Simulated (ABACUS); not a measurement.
# GeSe (Fm-3m) in ABACUS: single point with PBE

Aim: the single point of GeSe with PBE.

All numbers are computed with ABACUS 3.10.1; they aren't measurements. Logs are shortened: lines on timing, memory, paths and dates and some standing lists are left out, and cuts for length are marked.

**1. The structure**

It takes space group Fm-3m (No. 225, cubic). The conventional cell has a = 5.617 Å, b = 5.617 Å, c = 5.617 Å, α = 90.00°, β = 90.00°, γ = 90.00°. Around Se (site symmetry m-3m) lie 6 Ge at 2.81 Å. Around Ge (site symmetry m-3m) lie 6 Se at 2.81 Å.

Measurements of this composition are mostly on another form, of space group No. 62.

**2. Single point, PBE**

Contents of INPUT:

```
INPUT_PARAMETERS
suffix              GeSe
calculation         scf
basis_type          lcao
pseudo_dir          ./
orbital_dir         ./
symmetry            1
dft_functional      pbe
ecutwfc             100
pseudo_rcut         10
nspin               1
nbands              18
ks_solver           genelpa
smearing_method     fd
smearing_sigma      0.00367493
scf_thr             1e-07
scf_nmax            100
mixing_type         broyden
mixing_beta         0.7
cal_force           1
cal_stress          1
out_mul             1
out_chg             1
out_pot             2
out_elf             1
```

Contents of STRU:

```
ATOMIC_SPECIES
Se 78.9710 Se.upf
Ge 72.6300 Ge.upf

NUMERICAL_ORBITAL
Se_confined-atom_7au_1s1p1d.orb
Ge_confined-atom_7au_1s1p1d.orb

LATTICE_CONSTANT
1.8897261246

LATTICE_VECTORS
0.0000000000 2.8084536552 2.8084536552
2.8084536552 0.0000000000 2.8084536552
2.8084536552 2.8084536552 0.0000000000

ATOMIC_POSITIONS
Direct

Se
0.0
1
0.5000000000 0.5000000000 0.5000000000 1 1 1

Ge
0.0
1
0.0000000000 0.0000000000 0.0000000000 1 1 1
```

Contents of KPT:

```
K_POINTS
0
Gamma
8 8 8 0 0 0
```

Potentials or basis: PseudoDojo NC SR 0.4.1 PBE standard, SZ LCAO (the cutoffs set its grid).

The run is started by

```console
$ OMP_NUM_THREADS=1 mpirun -np 4 abacus > log
```

running log:

```text
ABACUS v3.10.1

               Atomic-orbital Based Ab-initio Computation at UStc

 ------------------------------------------------------------------------------------

 READING GENERAL INFORMATION
                           global_out_dir = OUT.GeSe/
                           global_in_card = INPUT
                               pseudo_dir = ./
[... 8 lines left out ...]

 READING ATOM TYPE 1
                               atom label = Se
                      L=0, number of zeta = 1
                      L=1, number of zeta = 1
                      L=2, number of zeta = 1
             number of atom for this type = 1

 READING ATOM TYPE 2
                               atom label = Ge
                      L=0, number of zeta = 1
                      L=1, number of zeta = 1
                      L=2, number of zeta = 1
             number of atom for this type = 1

                        TOTAL ATOM NUMBER = 2
DIRECT COORDINATES
    atom                   x                   y                   z     mag                  vx                  vy                  vz
taud_Se1            0.5000000000        0.5000000000        0.5000000000  0.0000        0.0000000000        0.0000000000        0.0000000000
taud_Ge1            0.0000000000        0.0000000000        0.0000000000  0.0000        0.0000000000        0.0000000000        0.0000000000

                          Volume (Bohr^3) = 298.971
                             Volume (A^3) = 44.3028

 Lattice vectors: (Cartesian coordinate: in unit of a_0)
                   +0            +2.80845            +2.80845
             +2.80845                  +0            +2.80845
             +2.80845            +2.80845                  +0
 Reciprocal vectors: (Cartesian coordinate: in unit of 2 pi/a_0)
            -0.178034           +0.178034           +0.178034
            +0.178034           -0.178034           +0.178034
            +0.178034           +0.178034           -0.178034
 The esolver type has been set to : ksdft_lcao

                PAO radial cut off (Bohr) = 10

 Read in pseudopotential file is Se.upf
                     pseudopotential type = NC
          exchange-correlation functional = PBE
                 nonlocal core correction = 1
                        valence electrons = 16
                                     lmax = 2
                           number of zeta = 3
[... 7 lines left out ...]
                PAO radial cut off (Bohr) = 10

 Read in pseudopotential file is Ge.upf
                     pseudopotential type = NC
          exchange-correlation functional = PBE
                 nonlocal core correction = 1
                        valence electrons = 14
                                     lmax = 2
                           number of zeta = 3
[... 5 lines left out ...]
                           L of projector = 2
                           L of projector = 2
     initial pseudo atomic orbital number = 18

 SETUP THE ELECTRONS NUMBER
            electron number of element Se = 16
      total electron number of element Se = 16
            electron number of element Ge = 14
      total electron number of element Ge = 14
            AUTOSET number of electrons:  = 30
                           occupied bands = 15
                                   NLOCAL = 18
                                   NBANDS = 18
                                   NBANDS = 18
                                   NLOCAL = 18

%%%%%%%%%%%%%%%%%%%%%%%%%%%%%%%%%%%%%%%%%%%%%%%%%%%%%%%%%%%%%%%%%%%%%%%%%%%%%%%%%%%%%%%%%%%%%%%%%%%%%%%%%%
 Warning: the number of valence electrons in pseudopotential > 6 for Se: [Ar] 3d10 4s2 4p4
 Warning: the number of valence electrons in pseudopotential > 4 for Ge: [Ar] 3d10 4s2 4p2
 Pseudopotentials with additional electrons can yield (more) accurate outcomes, but may be less efficient.
 If you're confident that your chosen pseudopotential is appropriate, you can safely ignore this warning.
%%%%%%%%%%%%%%%%%%%%%%%%%%%%%%%%%%%%%%%%%%%%%%%%%%%%%%%%%%%%%%%%%%%%%%%%%%%%%%%%%%%%%%%%%%%%%%%%%%%%%%%%%%

 SETUP THE PLANE WAVE BASIS
 energy cutoff for charge/potential (unit:Ry) = 400
            fft grid for charge/potential = [ 48, 48, 48 ]
                        fft grid division = [ 4, 4, 4 ]
        big fft grid for charge/potential = [ 12, 12, 12 ]
                                     nbxx = 432
                                     nrxx = 27648

 SETUP PLANE WAVES FOR CHARGE/POTENTIAL
                    number of plane waves = 40533
                         number of sticks = 1555

 PARALLEL PW FOR CHARGE/POTENTIAL
     PROC   COLUMNS(POT)             PW
        1            389          10134
        2            388          10133
        3            389          10134
        4            389          10132
 --------------- sum -------------------
[... 43 lines left out ...]
                   Input type of k points = Monkhorst-Pack(Gamma)
                                   nkstot = 512
                       right hand lattice = 1
(for reciprocal lattice: )
                             BRAVAIS TYPE = 2
                     BRAVAIS LATTICE NAME = 02. Cubic I (body-centered)
                                    ibrav = 2
                       right hand lattice = 1
(for k-lattice: )
                             BRAVAIS TYPE = 2
                     BRAVAIS LATTICE NAME = 02. Cubic I (body-centered)
                                    ibrav = 2
                       right hand lattice = 1
                        ROTATION MATRICES = 48
                               nkstot_ibz = 29
K-POINTS REDUCTION ACCORDING TO SYMMETRY
     IBZ    DIRECT_X    DIRECT_Y    DIRECT_Z  WEIGHT  ibz2bz
       1  0.00000000  0.00000000  0.00000000  0.0020       0
       2  0.12500000  0.12500000  0.12500000  0.0156       1
       3  0.25000000  0.25000000  0.25000000  0.0156       2
       4  0.37500000  0.37500000  0.37500000  0.0156       3
       5  0.50000000  0.50000000  0.50000000  0.0078       4
       6  0.12500000  0.12500000  0.00000000  0.0117       9
[... 21 lines left out ...]
      28 -0.12500000  0.50000000  0.37500000  0.0234     101
      29  0.50000000  0.25000000 -0.25000000  0.0117     166

                               nkstot now = 29
[... K-POINTS DIRECT COORDINATES: 29 rows ...]

           k-point number in this process = 29
       minimum distributed K point number = 29
[... stars of the k points ...]

[... K-POINTS CARTESIAN COORDINATES: 29 rows ...]

[... K-POINTS DIRECT COORDINATES: 29 rows ...]

 SETUP PLANE WAVES FOR WAVE FUNCTIONS
     energy cutoff for wavefunc (unit:Ry) = 100
              fft grid for wave functions = [ 48, 48, 48 ]
                    number of plane waves = 6375
                         number of sticks = 451

 PARALLEL PW FOR WAVE FUNCTIONS
     PROC   COLUMNS(POT)             PW
        1            112           1593
        2            113           1594
        3            113           1594
        4            113           1594
 --------------- sum -------------------
        4            451           6375

 SET NONLOCAL PSEUDOPOTENTIAL PROJECTORS
[... 6 lines left out ...]

 SETUP SEARCHING RADIUS FOR PROGRAM TO SEARCH ADJACENT ATOMS
                  longest orb rcut (Bohr) = 7
   longest nonlocal projector rcut (Bohr) = 1.94
                     search radius (Bohr) = 17.9
              searching radius is (Bohr)) = 17.9
         searching radius unit is (Bohr)) = 1.89
                         PeriodicBoundary = 1
                        Radius(unit:lat0) = 9.46
                                   glayer = [ 4, 4, 4 ]
                             glayer_minus = [ 3, 3, 3 ]

Find the coordinate range of the input atom(unit:lat0).
                                  min_tau = [ -16.9, -16.9, -16.9 ]
                                  max_tau = [ 19.7, 19.7, 19.7 ]
                                BoxNumber = [ 7, 7, 7 ]

 SETUP EXTENDED REAL SPACE GRID FOR GRID INTEGRATION
                          real space grid = [ 48, 48, 48 ]
                 big cell numbers in grid = [ 12, 12, 12 ]
             meshcell numbers in big cell = [ 4, 4, 4 ]
                        extended fft grid = [ 14, 14, 14 ]
                dimension of extened grid = [ 41, 41, 41 ]
                            UnitCellTotal = 125
              Atom number in sub-FFT-grid = 2
    Local orbitals number in sub-FFT-grid = 18
                                ParaV.nnr = 3775
                                 init_chg = atomic

 LCAO ALGORITHM --------------- ION=   1  ELEC=   1--------------------------------

 Density error is 0.0273290978332
----------------------------------------------------------
     Energy           Rydberg                 eV
----------------------------------------------------------
 E_KohnSham     -421.0583357398      -5728.7925564581
 E_Harris       -419.8770385665      -5712.7201838701
 E_Fermi        0.8108316691         11.0319308186
----------------------------------------------------------
[... 58 lines left out ...]
 Density error is 4.82281155494e-08
----------------------------------------------------------
     Energy           Rydberg                 eV
----------------------------------------------------------
 E_KohnSham     -421.0683427234      -5728.9287084550
 E_KS(sigma->0) -421.0683021145      -5728.9281559423
 E_Harris       -421.0683398954      -5728.9286699784
 E_band         -34.6704548152       -471.7157377389
 E_one_elec     -203.9653099355      -2775.0904094585
 E_Hartree      116.2115608328       1581.1394007992
 E_xc           -92.0805271159       -1252.8198436201
 E_Ewald        -241.2339852869      -3282.1567511503
 E_entropy(-TS) -0.0000812178        -0.0011050253
 E_descf        0.0000000000         0.0000000000
 E_exx          0.0000000000         0.0000000000
 E_Fermi        0.8220815573         11.1849933998
----------------------------------------------------------

 charge density convergence is achieved
 final etot is -5728.9287085 eV
 EFERMI = 11.1849934 eV
The vacuum level is 7.9411692533 eV

 STATE ENERGY(eV) AND OCCUPATIONS    NSPIN == 1
 1/29 kpoint (Cartesian) = 0.0000 0.0000 0.0000 (1259 pws)
       1       -37.0129     0.00390625
       2       -37.0129     0.00390625
       3       -37.0039     0.00390625
       4       -37.0039     0.00390625
       5       -37.0039     0.00390625
       6       -14.6220     0.00390625
[... 98 lines left out ...]
       5       -37.0039      0.0234375
       6       -14.6236      0.0234375
[... 10 lines left out ...]
      17        14.9300    6.93270e-35
      18        14.9300    6.93270e-35

[... levels at 23 further k points ...]

 correction force for each atom along direction 1 is 2.64189e-14
 correction force for each atom along direction 2 is 1.71294e-14
 correction force for each atom along direction 3 is 4.88794e-15
------------------------------------------------------------------------------------------
 TOTAL-FORCE (eV/Angstrom)
------------------------------------------------------------------------------------------
                       Se1         0.0000000000         0.0000000000         0.0000000000
                       Ge1         0.0000000000         0.0000000000         0.0000000000
------------------------------------------------------------------------------------------

----------------------------------------------------------------
 TOTAL-STRESS (KBAR)
----------------------------------------------------------------
       103.6133255117         0.0000000000         0.0000000000
        -0.0000000000       103.6133255117        -0.0000000000
        -0.0000000000        -0.0000000000       103.6133255117
----------------------------------------------------------------
 TOTAL-PRESSURE: 103.613326 KBAR

 --------------------------------------------
 !FINAL_ETOT_IS -5728.9287084549923748 eV
 --------------------------------------------
```

Run time: 2 s. Hardware: 4 MPI ranks of AMD EPYC 7B13 (Zen 3), shared host; peak memory 0.4 GiB.

The run converged, but some of its settings lie outside the range that counts as converged, so its numbers aren't taken as properties of the crystal.

What came out:

```yaml
Free_energy: -5728.9287 eV
Pressure: 10.4 GPa
Band_gap_on_the_k_mesh: 0.04 eV, direct
Mulliken_charges: Se -0.24; Ge +0.24 e
```

Caveat: the atomic orbitals were generated for these runs and aren't a published set; Mulliken charges move with the basis; the basis of atomic orbitals isn't converged, which shifts pressures, moduli and gaps.
